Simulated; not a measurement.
Input for the program (plane-wave DFT, PAW):

```yaml
crystal:
  lattice:
    - [3.9364226094, 0.0, 0.0]
    - [0.0, 3.9364226094, 0.0]
    - [0.0, 0.0, 29.1426230206]
  atoms:
    - { symbol: Ti, position: [0.5, 0.5, 0.0171570006] }
    - { symbol: O, position: [0.0, 0.5, 0.0171570006] }
    - { symbol: O, position: [0.5, 0.0, 0.0171570006] }
    - { symbol: Sr, position: [0.0, 0.0, 0.0846942056] }
    - { symbol: O, position: [0.5, 0.5, 0.0846942056] }
    - { symbol: Ti, position: [0.5, 0.5, 0.1522314105] }
    - { symbol: O, position: [0.0, 0.5, 0.1522314105] }
    - { symbol: O, position: [0.5, 0.0, 0.1522314105] }
    - { symbol: Sr, position: [0.0, 0.0, 0.2197686155] }
    - { symbol: O, position: [0.5, 0.5, 0.2197686155] }
    - { symbol: Ti, position: [0.5, 0.5, 0.2873058205] }
    - { symbol: O, position: [0.0, 0.5, 0.2873058205] }
    - { symbol: O, position: [0.5, 0.0, 0.2873058205] }
    - { symbol: Sr, position: [0.0, 0.0, 0.3548430255] }
    - { symbol: O, position: [0.5, 0.5, 0.3548430255] }
    - { symbol: Ti, position: [0.5, 0.5, 0.4223802305] }
    - { symbol: O, position: [0.0, 0.5, 0.4223802305] }
    - { symbol: O, position: [0.5, 0.0, 0.4223802305] }
    - { symbol: Sr, position: [0.0, 0.0, 0.4899174355] }
    - { symbol: O, position: [0.5, 0.5, 0.4899174355] }
    - { symbol: Ti, position: [0.5, 0.5, 0.5574546405] }
    - { symbol: O, position: [0.0, 0.5, 0.5574546405] }
    - { symbol: O, position: [0.5, 0.0, 0.5574546405] }
    - { symbol: Sr, position: [0.0, 0.0, 0.6249918454] }
    - { symbol: O, position: [0.5, 0.5, 0.6249918454] }
    - { symbol: Rh, position: [0.5, 0.5, 0.7433751494] }
    - { symbol: Rh, position: [1.0, 1.0, 0.7433751494] }
    - { symbol: Rh, position: [0.0, 0.5, 0.8075277056] }
    - { symbol: Rh, position: [0.5, 1.0, 0.8075277056] }
    - { symbol: Rh, position: [-0.5, 0.5, 0.8716802617] }
    - { symbol: Rh, position: [0.0, 1.0, 0.8716802617] }
    - { symbol: Rh, position: [-1.0, 0.5, 0.9358328178] }
    - { symbol: Rh, position: [-0.5, 1.0, 0.9358328178] }
basis:
  ecutwfc: 420
kpoints:
  mp_grid: { grid: [9, 9, 1] }
hamiltonian:
  xc: pbe
scf:
  occupations: { method: gaussian, width: 0.1 }
output:
  forces: true
  stress: true
  eigenvalues: true
  populations: true
  write_density: true
  write_potential: true
  elf: true
  volumetric_format: npy
relax:
  adjacent_minimum: "off"
  f_tol: 0.02
  max_steps: 70
  cell: { fix: [a, b, gamma, alpha, beta], stress_tol: 0.15 }
```

Command:
```bash
dft run input.yaml --threads 8 --pin off --max-ram 20480MiB --backend cpu --events-out ev --progress --plain --runs-dir out
```

Theory: DFT PBE, scalar-relativistic, plane waves, PAW.

Part of what the program printed, abridged:

```
Pseudopotentials: kind: paw
Pseudopotential: Ti, paw, valence charge 12, recommended cutoff 420 eV (normal)
Pseudopotential: O, paw, valence charge 6, recommended cutoff 420 eV (normal)
Pseudopotential: Sr, paw, valence charge 10, recommended cutoff 420 eV (normal)
Pseudopotential: Rh, paw, valence charge 17, recommended cutoff 420 eV (normal)
Functional definition: PBE
Crystal: 33 atoms, lattice volume = 451.577 Å³
Basis set: ecut = 420 eV, 8857 PW (Γ), exchange–correlation on 54×54×400 points (8 copies of the dense FFT grid, shifted against one another)
Bands: 202, of which v1, the nominal top of the filled ones, is band 168 counted from 1 (167 counted from 0)
Symmetry: 8 space group operations
Space group: P4mm (ITA 99), of the structure as read, at distance tolerance 7.7e-5 Å
k-points: 15 of 81
Initial density: superposition of atomic densities (neutral atoms: chi_scale 0, normalization atom), corrected by the library's trained network
Initial wavefunctions: pseudopotential atomic-orbital guess
Functional: x = pbe(κ = 0.804, μ = 0.21951497), c = pbe(β = 0.06672455)
SCF iter   1: F=—  HF=-89990.279163 eV  |F-HF|=—  |Δ(HF+E_count)|=         —  Δρ=9.57e-3  dr2=4.09e0  ethr=1.77e-3  ⟨swp⟩=7.1  Hψ=11971  notcnv=0  defer=31
SCF iter   2: F=—  HF=-89993.137825 eV  |F-HF|=—  |Δ(HF+E_count)|=    2.86e0  Δρ=7.68e-2  dr2=6.81e2  ethr=1.22e-3  ⟨swp⟩=2.2  Hψ=4260  notcnv=0  defer=331  recentre
SCF iter   3: F=—  HF=-89990.269650 eV  |F-HF|=—  |Δ(HF+E_count)|=    2.87e0  Δρ=8.33e-3  dr2=3.14e0  ethr=1.22e-3  ⟨swp⟩=2.1  Hψ=4392  notcnv=0  defer=57
SCF iter   4: F=—  HF=-89990.252718 eV  |F-HF|=—  |Δ(HF+E_count)|=   1.69e-2  Δρ=6.97e-3  dr2=2.28e0  ethr=9.35e-4  ⟨swp⟩=1.0  Hψ=3495  notcnv=0  defer=63
SCF iter   5: F=—  HF=-89990.223722 eV  |F-HF|=—  |Δ(HF+E_count)|=   2.90e-2  Δρ=4.72e-3  dr2=1.16e0  ethr=6.77e-4  ⟨swp⟩=1.0  Hψ=2678  notcnv=0  defer=63
SCF iter   6: F=—  HF=-89990.191810 eV  |F-HF|=—  |Δ(HF+E_count)|=   3.19e-2  Δρ=2.07e-3  dr2=3.49e-1  ethr=3.44e-4  ⟨swp⟩=1.1  Hψ=2702  notcnv=0  defer=63
SCF iter   7: F=—  HF=-89990.182481 eV  |F-HF|=—  |Δ(HF+E_count)|=   9.33e-3  Δρ=1.64e-3  dr2=2.72e-1  ethr=1.04e-4  ⟨swp⟩=1.0  Hψ=3495  notcnv=0  defer=69
SCF iter   8: F=—  HF=-89990.173928 eV  |F-HF|=—  |Δ(HF+E_count)|=   8.55e-3  Δρ=1.36e-3  dr2=1.95e-1  ethr=8.08e-5  ⟨swp⟩=1.0  Hψ=2668  notcnv=0  defer=69
SCF iter   9: F=—  HF=-89990.159451 eV  |F-HF|=—  |Δ(HF+E_count)|=   1.45e-2  Δρ=9.71e-4  dr2=7.09e-2  ethr=5.81e-5  ⟨swp⟩=1.8  Hψ=2858  notcnv=0  defer=69
SCF iter  10: F=—  HF=-89990.151892 eV  |F-HF|=—  |Δ(HF+E_count)|=   7.56e-3  Δρ=8.71e-4  dr2=1.01e-2  ethr=2.11e-5  ⟨swp⟩=1.0  Hψ=3495  notcnv=0  defer=85
SCF iter  11: F=—  HF=-89990.150824 eV  |F-HF|=—  |Δ(HF+E_count)|=   1.07e-3  Δρ=5.60e-4  dr2=2.51e-3  ethr=3.00e-6  ⟨swp⟩=2.0  Hψ=3725  notcnv=0  defer=85
SCF iter  12: F=—  HF=-89990.150819 eV  |F-HF|=—  |Δ(HF+E_count)|=   5.02e-6  Δρ=3.11e-4  dr2=1.04e-3  ethr=7.47e-7  ⟨swp⟩=2.0  Hψ=3521  notcnv=0  defer=85
SCF iter  13: F=—  HF=-89990.150765 eV  |F-HF|=—  |Δ(HF+E_count)|=   5.33e-5  Δρ=1.55e-4  dr2=2.25e-4  ethr=3.11e-7  ⟨swp⟩=2.0  Hψ=3683  notcnv=0  defer=85
SCF iter  14: F=—  HF=-89990.150766 eV  |F-HF|=—  |Δ(HF+E_count)|=   7.02e-7  Δρ=8.91e-5  dr2=9.78e-5  ethr=6.70e-8  ⟨swp⟩=2.0  Hψ=3675  notcnv=0  defer=85
SCF iter  15: F=—  HF=-89990.148061 eV  |F-HF|=—  |Δ(HF+E_count)|=   2.70e-3  Δρ=5.47e-5  dr2=2.79e-5  ethr=2.91e-8  ⟨swp⟩=2.1  Hψ=5337  notcnv=0  defer=86
SCF iter  16: F=—  HF=-89990.148061 eV  |F-HF|=—  |Δ(HF+E_count)|=   5.18e-7  Δρ=3.22e-5  dr2=5.75e-6  ethr=8.31e-9  ⟨swp⟩=2.0  Hψ=3584  notcnv=0  defer=86
SCF iter  17: F=—  HF=-89990.148061 eV  |F-HF|=—  |Δ(HF+E_count)|=   1.74e-8  Δρ=1.78e-5  dr2=1.99e-6  ethr=1.71e-9  ⟨swp⟩=2.0  Hψ=3872  notcnv=0  defer=86
SCF iter  18: F=—  HF=-89990.148061 eV  |F-HF|=—  |Δ(HF+E_count)|=   2.32e-8  Δρ=9.20e-6  dr2=6.65e-7  ethr=5.93e-10  ⟨swp⟩=2.0  Hψ=3506  notcnv=0  defer=86
SCF iter  19: F=—  HF=-89990.148061 eV  |F-HF|=—  |Δ(HF+E_count)|=   8.85e-9  Δρ=5.94e-6  dr2=3.41e-7  ethr=1.98e-10  ⟨swp⟩=2.0  Hψ=3601  notcnv=0  defer=86
SCF iter  20: F=—  HF=-89990.148061 eV  |F-HF|=—  |Δ(HF+E_count)|=   6.17e-9  Δρ=3.92e-6  dr2=1.66e-7  ethr=1.02e-10  ⟨swp⟩=2.0  Hψ=3381  notcnv=0  defer=86
SCF iter  21: F=-89990.148061 eV  HF=-89990.148061 eV  |F-HF|=4.81e-8  |Δ(HF+E_count)|=   4.83e-9  Δρ=2.16e-6  dr2=5.22e-8  ethr=2.98e-11  ⟨swp⟩=16.3  Hψ=24073  notcnv=0
SCF 1 converged in 21 iterations: F = -89990.148061 eV  dr2 = 5.22e-8
relax step   1: F+E_penalty+E_count = -89990.14806079 eV  Δ(F+E_penalty+E_count) = +0.000e0 eV  max|allowed force component| = 1.551e0 eV/Å  Δτ_max = 0.0000 Å  P = -4.783 GPa  Ω = 451.577 Å³  fix = [a, b, alpha, beta, gamma]  reactions: a -5.116, b -5.116 GPa (21 SCF iters, dr2 threshold 1.00e-7 eV, accepted)
Crystal: 33 atoms, lattice volume = 443.531 Å³
Basis set: ecut = 420 eV, 8759 PW (Γ), exchange–correlation on 54×54×400 points (8 copies of the dense FFT grid, shifted against one another)
Initial density: handed on by an earlier stage of this run
Initial wavefunctions: those handed on with the density
SCF iter   1: F=—  HF=-89990.876743 eV  |F-HF|=—  |Δ(HF+E_count)|=         —  Δρ=1.70e-2  dr2=3.90e0  ethr=1.16e-3  ⟨swp⟩=3.1  Hψ=18184  notcnv=0  defer=2
SCF iter   2: F=—  HF=-89991.111890 eV  |F-HF|=—  |Δ(HF+E_count)|=   2.35e-1  Δρ=2.04e-2  dr2=2.95e0  ethr=1.16e-3  ⟨swp⟩=2.3  Hψ=8485  notcnv=0  defer=164
SCF iter   3: F=—  HF=-89990.673425 eV  |F-HF|=—  |Δ(HF+E_count)|=   4.38e-1  Δρ=6.94e-3  dr2=5.39e-1  ethr=8.77e-4  ⟨swp⟩=2.5  Hψ=7605  notcnv=0  defer=329
SCF iter   4: F=—  HF=-89990.612369 eV  |F-HF|=—  |Δ(HF+E_count)|=   6.11e-2  Δρ=5.55e-3  dr2=1.93e-1  ethr=1.60e-4  ⟨swp⟩=3.0  Hψ=7855  notcnv=0  defer=334
SCF iter   5: F=—  HF=-89990.585090 eV  |F-HF|=—  |Δ(HF+E_count)|=   2.73e-2  Δρ=1.64e-3  dr2=2.74e-2  ethr=5.76e-5  ⟨swp⟩=2.3  Hψ=4975  notcnv=0  defer=333
SCF iter   6: F=—  HF=-89990.584787 eV  |F-HF|=—  |Δ(HF+E_count)|=   3.03e-4  Δρ=1.09e-3  dr2=1.15e-2  ethr=8.16e-6  ⟨swp⟩=2.0  Hψ=3806  notcnv=0  defer=333
SCF iter   7: F=—  HF=-89990.584397 eV  |F-HF|=—  |Δ(HF+E_count)|=   3.91e-4  Δρ=6.45e-4  dr2=3.81e-3  ethr=3.42e-6  ⟨swp⟩=1.9  Hψ=3753  notcnv=0  defer=334
SCF iter   8: F=—  HF=-89990.584123 eV  |F-HF|=—  |Δ(HF+E_count)|=   2.73e-4  Δρ=3.41e-4  dr2=7.69e-4  ethr=1.13e-6  ⟨swp⟩=2.0  Hψ=3630  notcnv=0  defer=335
SCF iter   9: F=—  HF=-89990.582270 eV  |F-HF|=—  |Δ(HF+E_count)|=   1.85e-3  Δρ=2.04e-4  dr2=3.19e-4  ethr=2.29e-7  ⟨swp⟩=2.0  Hψ=4000  notcnv=0  defer=341
SCF iter  10: F=—  HF=-89990.582244 eV  |F-HF|=—  |Δ(HF+E_count)|=   2.57e-5  Δρ=1.26e-4  dr2=1.03e-4  ethr=9.50e-8  ⟨swp⟩=2.0  Hψ=3894  notcnv=0  defer=341
   ...
SCF iter   6: F=—  HF=-89991.194836 eV  |F-HF|=—  |Δ(HF+E_count)|=   7.18e-4  Δρ=2.60e-5  dr2=3.09e-6  ethr=2.61e-9  ⟨swp⟩=2.3  Hψ=5540  notcnv=0
SCF iter   7: F=—  HF=-89991.194836 eV  |F-HF|=—  |Δ(HF+E_count)|=   1.49e-7  Δρ=1.60e-5  dr2=1.02e-6  ethr=9.20e-10  ⟨swp⟩=2.0  Hψ=3612  notcnv=0
SCF iter   8: F=—  HF=-89991.194836 eV  |F-HF|=—  |Δ(HF+E_count)|=   5.59e-8  Δρ=7.97e-6  dr2=3.17e-7  ethr=3.04e-10  ⟨swp⟩=2.0  Hψ=5221  notcnv=0
SCF iter   9: F=-89991.194836 eV  HF=-89991.194836 eV  |F-HF|=3.96e-8  |Δ(HF+E_count)|=   2.95e-8  Δρ=2.90e-6  dr2=4.65e-8  ethr=1.71e-11  ⟨swp⟩=13.8  Hψ=24095  notcnv=0
SCF 18 converged in 9 iterations: F = -89991.194836 eV  dr2 = 4.65e-8
relax step  18: F+E_penalty+E_count = -89991.19483596 eV  Δ(F+E_penalty+E_count) = +4.239e-5 eV  max|allowed force component| = 1.150e-2 eV/Å  Δτ_max = 0.0025 Å  P = -2.247 GPa  Ω = 439.707 Å³  energy of the carried Pulay correction = +2.596e-3 eV  fix = [a, b, alpha, beta, gamma]  reactions: a -3.372, b -3.372 GPa (9 SCF iters, dr2 threshold 5.75e-8 eV, accepted)
SCF iter   1: F=—  HF=-89991.193077 eV  |F-HF|=—  |Δ(HF+E_count)|=         —  Δρ=2.76e-5  dr2=1.19e-6  ethr=7.60e-7  ⟨swp⟩=3.9  Hψ=20768  notcnv=0
SCF iter   2: F=—  HF=-89991.192370 eV  |F-HF|=—  |Δ(HF+E_count)|=   7.07e-4  Δρ=3.87e-5  dr2=7.89e-6  ethr=3.54e-10  ⟨swp⟩=3.5  Hψ=7448  notcnv=0
SCF iter   3: F=—  HF=-89991.192369 eV  |F-HF|=—  |Δ(HF+E_count)|=   9.69e-7  Δρ=2.35e-5  dr2=2.06e-6  ethr=3.54e-10  ⟨swp⟩=2.7  Hψ=5512  notcnv=0
SCF iter   4: F=—  HF=-89991.192369 eV  |F-HF|=—  |Δ(HF+E_count)|=   2.55e-7  Δρ=9.81e-6  dr2=1.83e-7  ethr=3.54e-10  ⟨swp⟩=2.0  Hψ=5224  notcnv=0
SCF iter   5: F=—  HF=-89991.192369 eV  |F-HF|=—  |Δ(HF+E_count)|=   4.24e-8  Δρ=7.28e-6  dr2=1.63e-7  ethr=5.45e-11  ⟨swp⟩=2.0  Hψ=4329  notcnv=0
SCF iter   6: F=—  HF=-89991.192369 eV  |F-HF|=—  |Δ(HF+E_count)|=   9.75e-9  Δρ=3.35e-6  dr2=4.85e-8  ethr=4.85e-11  ⟨swp⟩=2.0  Hψ=3989  notcnv=0
SCF iter   7: F=—  HF=-89991.192369 eV  |F-HF|=—  |Δ(HF+E_count)|=  8.73e-11  Δρ=1.45e-6  dr2=1.04e-8  ethr=1.44e-11  ⟨swp⟩=2.0  Hψ=4422  notcnv=0
SCF iter   8: F=-89991.192369 eV  HF=-89991.192369 eV  |F-HF|=7.86e-10  |Δ(HF+E_count)|=   1.60e-9  Δρ=6.83e-7  dr2=1.37e-9  ethr=1.00e-12  ⟨swp⟩=8.1  Hψ=18426  notcnv=0
SCF 19 converged in 8 iterations: F = -89991.192369 eV  dr2 = 1.37e-9
SCF converged after 8 iterations
Free energy (F): -89991.192369 eV
Harris-Foulkes:  -89991.192369 eV  (|F-HF|=7.86e-10)
Internal energy: -89991.124775 eV  (E = F + TS)
E sigma→0 (E₀):  -89991.158572 eV
Entropy (-TS):   -0.067594 eV (-2.048 meV/atom)
Fermi energy:    13.101839 eV
--- Per-component energies (eV) ---
  E_band       = -2603.342244
  E_kinetic    = 9800.279977
  E_local      = -76967.981095  (includes V_loc(G=0)·N_el)
  E_nonlocal   = 4584.111017
  E_hartree    = 34398.189780
  E_xc         = -4245.575483
  E_vxc        = -5073.356162  (∫ρ·V_xc dr)
  E_paw        = -49765.014157  (= ΣΔE_a)
  E_vpaw       = -3742.823802  (= ΣTr[D̂ρ^β])
  E_aug_tail   = 0.044162  (compensation charges beyond the density's cutoff)
  E_ewald      = -7795.178977
  E_smearing   = -0.067594  (= −TS)
--- Forces (eV/Å), atoms counted from 1 ---
  atom   1  Ti     0.00000000     0.00000000    -0.00288974
  atom   2  O      0.00000000     0.00000000     0.00107214
  atom   3  O      0.00000000     0.00000000     0.00107214
  atom   4  Sr     0.00000000     0.00000000     0.00274905
  atom   5  O      0.00000000     0.00000000    -0.00532553
  atom   6  Ti     0.00000000     0.00000000     0.00151257
  atom   7  O      0.00000000     0.00000000    -0.00011495
  atom   8  O      0.00000000     0.00000000    -0.00011495
  atom   9  Sr     0.00000000     0.00000000     0.00207731
  atom  10  O      0.00000000     0.00000000    -0.00188251
  atom  11  Ti     0.00000000     0.00000000     0.00022623
  atom  12  O      0.00000000     0.00000000    -0.00154270
  atom  13  O      0.00000000     0.00000000    -0.00154270
  atom  14  Sr     0.00000000     0.00000000    -0.00011629
  atom  15  O      0.00000000     0.00000000     0.00508520
  atom  16  Ti     0.00000000     0.00000000     0.00300764
  atom  17  O      0.00000000     0.00000000    -0.00263373
  atom  18  O      0.00000000     0.00000000    -0.00263373
  atom  19  Sr     0.00000000     0.00000000     0.00382502
  atom  20  O      0.00000000     0.00000000     0.00017882
  atom  21  Ti     0.00000000     0.00000000    -0.00247869
  atom  22  O      0.00000000     0.00000000    -0.00236665
  atom  23  O      0.00000000     0.00000000    -0.00236665
  atom  24  Sr     0.00000000     0.00000000    -0.00961916
  atom  25  O      0.00000000     0.00000000     0.01149740
  atom  26  Rh     0.00000000     0.00000000    -0.00074335
  atom  27  Rh     0.00000000     0.00000000     0.00502540
  atom  28  Rh     0.00000000     0.00000000     0.00100700
  atom  29  Rh     0.00000000     0.00000000     0.00100700
  atom  30  Rh     0.00000000     0.00000000     0.00142342
  atom  31  Rh     0.00000000     0.00000000     0.00052823
  atom  32  Rh     0.00000000     0.00000000    -0.00248361
  atom  33  Rh     0.00000000     0.00000000    -0.00248361
--- Stress (GPa, compression-positive) ---
       -3.374084       0.000000       0.000000
        0.000000      -3.374084       0.000000
        0.000000       0.000000      -0.008883
  P = ⅓ Tr σ = -2.2524 GPa (-22.524 kbar)
--- Band table (eV; the first three rows and the last of 15) ---
  k-point 0: bands = ["-65.6454", "-65.5954", "-65.5732", "-65.4851", "-65.4205", "-65.3845", "-65.0024", "-64.9572", "-44.8011", "-44.7938", "-44.7800", "-44.7089", "-44.6733", "-33.7102", "-33.7102", "-33.6930", "-33.5426", "-33.5426", "-33.5274", "-33.4822", "-33.4215", "-33.4187", "-33.4187", "-33.3922", "-33.3003", "-33.3003", "-33.2628", "-33.2628", "-33.2405", "-33.0529", "-33.0529", "-33.0102", "-33.0102", "-32.8061", "-32.7822", "-32.7822", "-32.7316", "-21.5160", "-21.2950", "-21.2701", "-21.2389", "-21.2089", "-21.0791", "-21.0653", "-21.0554", "-21.0441", "-21.0441", "-21.0356", "-21.0356", "-21.0251", "-21.0251", "-20.9955", "-20.9798", "-20.9798", "-20.9796", "-20.9796", "-20.9 ...
  k-point 1: bands = ["-65.6431", "-65.5950", "-65.5747", "-65.4854", "-65.4197", "-65.3859", "-65.0012", "-64.9586", "-44.8010", "-44.7937", "-44.7799", "-44.7087", "-44.6731", "-33.7022", "-33.7016", "-33.6868", "-33.5588", "-33.5359", "-33.5345", "-33.4740", "-33.4281", "-33.4270", "-33.4183", "-33.3876", "-33.3111", "-33.3044", "-33.2593", "-33.2557", "-33.2338", "-33.0597", "-33.0596", "-33.0038", "-33.0032", "-32.8055", "-32.7894", "-32.7889", "-32.7294", "-21.5140", "-21.2919", "-21.2663", "-21.2354", "-21.2107", "-21.0817", "-21.0703", "-21.0614", "-21.0468", "-21.0438", "-21.0374", "-21.0352", "-21.0289", "-21.0248", "-20.9969", "-20.9871", "-20.9850", "-20.9794", "-20.9793", "-20.9 ...
  k-point 2: bands = ["-65.6367", "-65.5943", "-65.5788", "-65.4861", "-65.4175", "-65.3899", "-64.9977", "-64.9626", "-44.8007", "-44.7934", "-44.7796", "-44.7084", "-44.6728", "-33.6823", "-33.6770", "-33.6673", "-33.5847", "-33.5527", "-33.5177", "-33.4692", "-33.4502", "-33.4398", "-33.4348", "-33.3670", "-33.3228", "-33.3206", "-33.2511", "-33.2447", "-33.2177", "-33.0786", "-33.0774", "-32.9855", "-32.9838", "-32.8108", "-32.8081", "-32.8028", "-32.7242", "-21.5093", "-21.2850", "-21.2586", "-21.2242", "-21.2152", "-21.0903", "-21.0825", "-21.0732", "-21.0582", "-21.0430", "-21.0430", "-21.0346", "-21.0345", "-21.0241", "-21.0048", "-21.0015", "-20.9971", "-20.9787", "-20.9785", "-20.9 ...
  k-point 14: bands = ["-65.6052", "-65.5964", "-65.5963", "-65.4861", "-65.4084", "-65.4073", "-64.9866", "-64.9760", "-44.7990", "-44.7916", "-44.7778", "-44.7066", "-44.6709", "-33.7408", "-33.7394", "-33.7324", "-33.7142", "-33.5285", "-33.5098", "-33.4994", "-33.4529", "-33.3791", "-33.3684", "-33.3559", "-33.3358", "-33.2831", "-33.2765", "-33.2195", "-33.1851", "-33.0768", "-33.0374", "-33.0010", "-32.9958", "-32.7997", "-32.7811", "-32.7738", "-32.7129", "-21.4764", "-21.2391", "-21.2085", "-21.1617", "-21.1490", "-21.1223", "-21.1022", "-21.1000", "-21.0985", "-21.0935", "-21.0890", "-21.0833", "-21.0805", "-21.0786", "-21.0455", "-21.0447", "-21.0394", "-21.0382", "-21.0045", "-20. ...
--- Relaxed structure (17 steps of the walk, 16 accepted, 2 SCFs on fresh bases) ---
  F+E_penalty+E_count = -89991.19236896 eV   max|allowed force component| = 1.150e-2 eV/Å   (the final SCF, on the basis selected at the relaxed cell)
  cell:  # Å, volume = 439.7068 Å³
    - [3.9364226094, 4.16607504e-127, 0.0]
    - [4.16607504e-127, 3.9364226094, -2.60760883e-129]
    - [0.0, -1.93049803e-128, 28.37655782]
  atoms:
    - { symbol: Ti, position: [0.49999999, 0.49999999, 0.00910429] }
    - { symbol: O, position: [0.0, 0.49999999, 0.00715562] }
    - { symbol: O, position: [0.49999999, 0.0, 0.00715562] }
    - { symbol: Sr, position: [0.0, 0.0, 0.07977645] }
    - { symbol: O, position: [0.49999999, 0.49999999, 0.07501518] }
    - { symbol: Ti, position: [0.49999999, 0.49999999, 0.14964625] }
    - { symbol: O, position: [0.0, 0.49999999, 0.14503788] }
    - { symbol: O, position: [0.49999999, 0.0, 0.14503788] }
    - { symbol: Sr, position: [0.0, 0.0, 0.21957835] }
    - { symbol: O, position: [0.49999999, 0.49999999, 0.21501270] }
    - { symbol: Ti, position: [0.49999999, 0.49999999, 0.28988400] }
    - { symbol: O, position: [0.0, 0.49999999, 0.28519261] }
    - { symbol: O, position: [0.49999999, 0.0, 0.28519261] }
    - { symbol: Sr, position: [0.0, 0.0, 0.35960541] }
    - { symbol: O, position: [0.49999999, 0.49999999, 0.35518250] }
    - { symbol: Ti, position: [0.49999999, 0.49999999, 0.43027122] }
    - { symbol: O, position: [0.0, 0.49999999, 0.42550899] }
    - { symbol: O, position: [0.49999999, 0.0, 0.42550899] }
    - { symbol: Sr, position: [0.0, 0.0, 0.49922250] }
    - { symbol: O, position: [0.49999999, 0.49999999, 0.49541815] }
    - { symbol: Ti, position: [0.49999999, 0.49999999, 0.57190955] }
    - { symbol: O, position: [0.0, 0.49999999, 0.56657957] }
    - { symbol: O, position: [0.49999999, 0.0, 0.56657957] }
    - { symbol: Sr, position: [0.0, 0.0, 0.63531919] }
    - { symbol: O, position: [0.49999999, 0.49999999, 0.63638863] }
    - { symbol: Rh, position: [0.49999999, 0.49999999, 0.73774580] }
    - { symbol: Rh, position: [0.99999999, 0.99999999, 0.74262991] }
    - { symbol: Rh, position: [0.0, 0.49999999, 0.80295520] }
    - { symbol: Rh, position: [0.49999999, 0.99999999, 0.80295520] }
    - { symbol: Rh, position: [-0.49999999, 0.49999999, 0.86900681] }
    - { symbol: Rh, position: [0.0, 0.99999999, 0.87034150] }
    - { symbol: Rh, position: [-0.99999999, 0.49999999, 0.93446557] }
    - { symbol: Rh, position: [-0.49999999, 0.99999999, 0.93446557] }
--- Löwdin populations: 33 sites ---
  site symbol q [e]
     0     Ti     10.9136
     1      O      6.7267
     2      O      6.7267
     3     Sr      8.2684
     4      O      6.8594
     5     Ti     10.8061
     6      O      6.8802
     7      O      6.8802
     8     Sr      8.2723
     9      O      6.8569
    10     Ti     10.8034
    11      O      6.8792
    12      O      6.8792
    13     Sr      8.2725
    14      O      6.8579
    15     Ti     10.8061
    16      O      6.8815
    17      O      6.8815
    18     Sr      8.2736
    19      O      6.8659
    20     Ti     10.8251
    21      O      6.8969
    22      O      6.8969
    23     Sr      8.3193
    24      O      6.8908
    25     Rh     16.9510
    26     Rh     17.1018
    27     Rh     16.8683
    28     Rh     16.8683
    29     Rh     16.9244
    30     Rh     16.8919
    31     Rh     16.7851
    32     Rh     16.7851
  spilling = 0.007154 (of n_electrons = 336.000000)
```

The relaxation met its thresholds.

Time: 34 min on 8 threads of AMD EPYC (Zen 3), on a shared host, peak memory 4 GiB.

Spin polarisation was left out, and a magnetic state may lie lower.